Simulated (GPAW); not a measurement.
Runs of GPAW 26.7.0 on MnS. Symmetry: F-43m, No. 216, cubic system. Conventional cell: a = 4.947 Å, b = 4.947 Å, c = 4.947 Å, α = 90.00°, β = 90.00°, γ = 90.00°. Around Mn (site symmetry -43m) lie 4 S at 2.14 Å. S (site symmetry -43m) has 4 Mn at 2.14 Å as nearest neighbours. The cell is a database's computed one.

```csv
task,level,potentials or basis,spin,U,cell,k mesh,cutoff (eV),smearing,ranks,maxiter,optimizer,fmax,max steps,mesh quality,gap on the mesh (eV),pressure (GPa),moment (μB),relaxed volume (Å³/atom)
single point,PBE0,"GPAW PAW data sets (gpaw-data 1.2.1), pw","collinear, ferromagnetic start",-,as given,3 × 3 × 3,500,fermi-dirac 0.05 eV,4,60,-,-,-,coarse,none,-,3.67,-
relaxation of cell and atoms,PBEsol+D3(BJ),"PAW data sets generated in the run's folder for this functional, pw","collinear, ferromagnetic start",-,relaxed,9 × 9 × 9,600,fermi-dirac 0.05 eV,-,150,FIRE,0.05 eV/Å,40,not flagged,none,0.2,(b),14.42
single point,PBEsol+D4+U,"PAW data sets generated in the run's folder for this functional, pw","collinear, ferromagnetic start",Mn d U = 4.5 eV,as given,9 × 9 × 9,600,fermi-dirac 0.1 eV,-,150,-,-,-,not flagged,none,50.8,4.55,-
relaxation of cell and atoms,PBEsol+D4,"PAW data sets generated in the run's folder for this functional, pw","collinear, ferromagnetic start",-,relaxed,9 × 9 × 9,600,fermi-dirac 0.05 eV,-,150,FIRE,0.02 eV/Å,60,not flagged,none,0.2,0.17,14.60
single point,HSE06,"GPAW PAW data sets (gpaw-data 1.2.1), pw","collinear, ferromagnetic start",-,as given,3 × 3 × 3,500,fermi-dirac 0.05 eV,4,60,-,-,-,coarse,none,-,3.67,-
electron localisation function,r2SCAN+D3(BJ)+U,"GPAW PAW data sets (gpaw-data 1.2.1), pw","collinear, zero start",Mn d U = 4 eV,as given,9 × 9 × 9,600,improved-tetrahedron-method,-,150,-,-,-,not flagged,none,(a),0.00,-
```

Q: Estimate the missing entries.

A: (a) 13.6; (b) 0.15.

Caveats: some runs use coarse meshes; pairwise dispersion overbinds metals, which lowers pressure and volume (some runs); the PAW data sets were made with another functional, which shifts forces and pressure a little (some runs); a cell with one magnetic atom can't hold antiferromagnetic order, which such compounds often take (some runs); exact exchange converges slowly with the k mesh, and this mesh is small (some runs); each step starts from the last one's moments, so a moment once lost doesn't come back (some runs); the real-space grid changes only in steps as the cell moves (some runs); the moment fell far below its start of 4 μB, so a state of higher moment may lie lower in energy (some runs).

A gap of «none» marks a metal or a gap under the smearing width.

Runs at the PBE level aren't shown here.

Cost: 6 timed runs behind this (inputs of 2 atoms) took 31 s to 4.9 min of wall time each (median 2.7 min), on 1 to 4 threads or MPI ranks of Arm Neoverse V1 or Arm Neoverse V2. Of these: PBEsol+D4+U single point, 31 s on one thread; PBEsol+D3(BJ) cell relaxation, 2.5 min on one thread; HSE06 single point, 2.9 min on 4 MPI ranks; PBE0 single point, 2.9 min on 4 MPI ranks; PBEsol+D4 cell relaxation, 4.9 min on one thread. Each time covers all that its run computed. The hosts were shared, so the times are rough.
